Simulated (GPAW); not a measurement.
VS: single point with PBEsol

VS:

```xyz
4
Lattice="3.3400 0.0000 0.0000 -1.6700 2.8925 0.0000 0.0000 0.0000 5.7850" Properties=species:S:1:pos:R:3 pbc="T T T"
V     0.0000    0.0000    2.8925
V     0.0000    0.0000    0.0000
S     1.6700    0.9642    4.3388
S     0.0000    1.9283    1.4463
```

```yaml
Program: GPAW 26.7.0
Task: single point
Functional: PBEsol
Potentials_or_basis: PAW data sets generated in the run's folder for this functional
Cutoff: 600 eV
Basis: pw
k_mesh: 9 × 9 × 5
Occupations: gaussian, width 0.05 eV
Spin: collinear spin, ferromagnetic start
Starting_moments: "[2.0, 2.0, 0.0, 0.0] μB"
```

```
Pressure               : -9.0 GPa
Band gap on the k mesh : none (metal or under the smearing width)
Net moment             : 0.00 μB per cell
```

Stress tensor (GPa, compression positive):
```
-14.24   0.00   0.00
  0.00 -14.24   0.00
  0.00   0.00   1.45
```

Levels at points of the mesh, in eV from the Fermi level:
Spin up:
```tsv
k point	band 16	band 17	band 18	band 19	band 20	band 21	band 22	band 23
(0.00, 0.00, 0.00)	-2.00	-2.00	-1.10	-1.10	-1.07	-1.07	0.68	0.68
```
Spin down:
| k point | band 17 | band 18 | band 19 | band 20 | band 21 | band 22 |
| --- | --- | --- | --- | --- | --- | --- |
| (0.00, 0.00, 0.00) | -2.00 | -1.10 | -1.10 | -1.07 | -1.07 | 0.68 |

Run time: 3.6 min on 1 thread of Arm Neoverse V2, on a shared host, peak memory 0.29 GiB.

With open d or f shells a metallic result of PBEsol can be an artefact of self-interaction; +U or a hybrid may open a gap.
